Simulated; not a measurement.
**Deforming ZrO₂**

```
CELL_PARAMETERS angstrom
3.59610 0.00000 0.00000
0.00000 3.59610 0.00000
0.00000 0.00000 5.17700
ATOMIC_POSITIONS crystal
Zr 0.00000 0.00000 0.00000
Zr 0.50000 0.50000 0.50000
O 0.00000 0.50000 0.20300
O 0.00000 0.50000 0.70300
O 0.50000 0.00000 0.29700
O 0.50000 0.00000 0.79700
```

Atom numbers follow the list: Zr1, Zr2, O3, O4, O5, O6.

The cell comes from COD entry 2300612, which wasn't checked; take it as a given geometry.

The calculation used DFT, PBE, PAW with the program's default frozen-core files, scalar-relativistic.

Numerical set-up: a Γ-centred 6×6×4 k mesh, Fermi–Dirac smearing of 0.01 eV, cutoff 420 eV, no spin polarisation.

The unchanged cell is at 5.27 GPa.

Semilocal functionals give too small gaps.

x, y and z are the Cartesian axes of the cell as listed; fractional coordinates follow a strain, and an engineering shear is twice the off-diagonal strain component.

Vzz stands for the principal value of largest size of the field-gradient tensor, whatever its axis.

No spin–orbit coupling: at heavy atoms the gradients can be off by tens of per cent for that reason.

Question: With this change (equal xy, yz and zx engineering shear strains of -2 %), what becomes of the energy and stress and forces and field gradients and gap?

Answer: Energy change +5.0 meV/atom; stress change (xx, yy, zz, yz, xz, xy) 0.24, 0.24, 0.25, 1.84, 1.84, 3.47 GPa, compression positive; change of the force on Zr1 (0.197, -0.197, 0.000) eV/Å; Vzz in 10²¹ V/m²: Zr1 4.81 → 5.46 (η = 0.25), O3 0.89 → 0.98 (η = 0.50); gap on the k mesh 4.03 → 4.01 eV.

Question: With this change (equal xy, yz and zx engineering shear strains of +1 %), what becomes of the energy and stress and forces and field gradients and gap?

Answer: Energy change +1.2 meV/atom; stress change (xx, yy, zz, yz, xz, xy) 0.06, 0.06, 0.06, -0.89, -0.89, -1.71 GPa, compression positive; change of the force on Zr1 (-0.098, 0.098, 0.000) eV/Å; Vzz in 10²¹ V/m²: Zr1 4.81 → 4.96 (η = 0.21), O3 0.89 → 0.91 (η = 0.27); gap on the k mesh 4.03 → 4.02 eV.

Question: With this change (equal xy, yz and zx engineering shear strains of +3 %), what becomes of the energy and stress and forces and field gradients and gap?

Answer: Energy change +11.0 meV/atom; stress change (xx, yy, zz, yz, xz, xy) 0.54, 0.54, 0.52, -2.63, -2.63, -5.04 GPa, compression positive; change of the force on Zr2 (0.293, -0.293, 0.000) eV/Å; Vzz in 10²¹ V/m²: Zr1 4.81 → 5.94 (η = 0.61), O3 0.89 → 1.10 (η = 0.56); gap on the k mesh 4.03 → 3.98 eV.

Question: With this change (equal xy, yz and zx engineering shear strains of -3 %), what becomes of the energy and stress and forces and field gradients and gap?

Answer: Energy change +11.5 meV/atom; stress change (xx, yy, zz, yz, xz, xy) 0.53, 0.53, 0.56, 2.79, 2.79, 5.24 GPa, compression positive; change of the force on Zr1 (0.297, -0.297, 0.000) eV/Å; Vzz in 10²¹ V/m²: Zr1 4.81 → 6.21 (η = 0.27), O3 0.89 → 1.08 (η = 0.68); gap on the k mesh 4.03 → 3.96 eV.

Question: With this change (equal xy, yz and zx engineering shear strains of -1 %), what becomes of the energy and stress and forces and field gradients and gap?

Answer: Energy change +1.2 meV/atom; stress change (xx, yy, zz, yz, xz, xy) 0.06, 0.06, 0.06, 0.91, 0.91, 1.73 GPa, compression positive; change of the force on Zr2 (-0.099, 0.099, 0.000) eV/Å; Vzz in 10²¹ V/m²: Zr1 4.81 → 4.98 (η = 0.16), O3 0.89 → 0.91 (η = 0.28); gap on the k mesh 4.03 → 4.02 eV.

Question: With this change (equal xy, yz and zx engineering shear strains of +2 %), what becomes of the energy and stress and forces and field gradients and gap?

Answer: Energy change +4.9 meV/atom; stress change (xx, yy, zz, yz, xz, xy) 0.24, 0.24, 0.24, -1.77, -1.77, -3.39 GPa, compression positive; change of the force on Zr1 (-0.196, 0.196, 0.000) eV/Å; Vzz in 10²¹ V/m²: Zr1 4.81 → 5.36 (η = 0.42), O3 0.89 → 0.98 (η = 0.44); gap on the k mesh 4.03 → 4.01 eV.

Run times: 7 timed runs behind this (inputs of 6 atoms) took 2.1 to 18 s of wall time each (median 2.7 s), on 2 threads of Intel Xeon 6975P-C (Granite Rapids) or Intel Xeon Platinum 8488C (Sapphire Rapids). Launch command: `dft run input.yaml --threads 2 --pin off --max-ram 6144MiB --backend cpu --events-out ev --progress --plain --runs-dir out`. The hosts were shared, so the times are rough. The program was a development build.
